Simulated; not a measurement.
Space group I4_1/a:1 (No. 88). a = 5.703 Å, b = 5.703 Å, c = 12.809 Å, α = 90.00°, β = 90.00°, γ = 90.00°
```json
{"atom": "Ba", "site": "4b", "symmetry": "-4..", "x": "0.5000", "y": "0.0000", "z": "0.2500"}
{"atom": "W", "site": "4a", "symmetry": "-4..", "x": "0.0000", "y": "0.5000", "z": "0.2500"}
{"atom": "O", "site": "16f", "symmetry": "1", "x": "0.6243", "y": "0.7308", "z": "0.4218"}
```

Equation of state of this BaWO₄ structure (not necessarily the ground state), with shape and atoms relaxed at each volume where symmetry leaves them free. Level of theory: DFT PBE+U, scalar-relativistic, plane waves, PAW.

Cutoff 420 eV; k points 6×6×6 on the computed 12-atom cell (Γ-centred); Gaussian smearing, width 0.02 eV; U_eff W 6.20 eV on the d shells (Löwdin-orthogonalised atomic orbitals); no spin polarisation.

```json
{"V (Å³/atom)": "15.273", "E − E(largest V) (meV/atom)": "30.44", "P (GPa)": "9.43", "gap on mesh (eV)": "4.76"}
{"V (Å³/atom)": "15.794", "E − E(largest V) (meV/atom)": "4.70", "P (GPa)": "6.50", "gap on mesh (eV)": "4.77"}
{"V (Å³/atom)": "16.315", "E − E(largest V) (meV/atom)": "-12.15", "P (GPa)": "3.97", "gap on mesh (eV)": "4.78"}
{"V (Å³/atom)": "16.836", "E − E(largest V) (meV/atom)": "-21.44", "P (GPa)": "1.82", "gap on mesh (eV)": "4.78"}
{"V (Å³/atom)": "17.356", "E − E(largest V) (meV/atom)": "-24.33", "P (GPa)": "0.01", "gap on mesh (eV)": "4.79"}
{"V (Å³/atom)": "17.877", "E − E(largest V) (meV/atom)": "-21.84", "P (GPa)": "-1.50", "gap on mesh (eV)": "4.78"}
{"V (Å³/atom)": "18.398", "E − E(largest V) (meV/atom)": "-14.89", "P (GPa)": "-2.75", "gap on mesh (eV)": "4.78"}
{"V (Å³/atom)": "19.092", "E − E(largest V) (meV/atom)": "0.00", "P (GPa)": "-4.08", "gap on mesh (eV)": "4.77"}
```

Fit a third-order Birch–Murnaghan equation to E(V).

V0 = 17.36 Å³/atom, B0 = 54 GPa, B0' = 4.8.

Spin-orbit coupling is left out, which matters for the bands of heavy elements.

Cost: 8 runs of about 33 core-minutes in all, on Arm Neoverse V1 (shared hosts).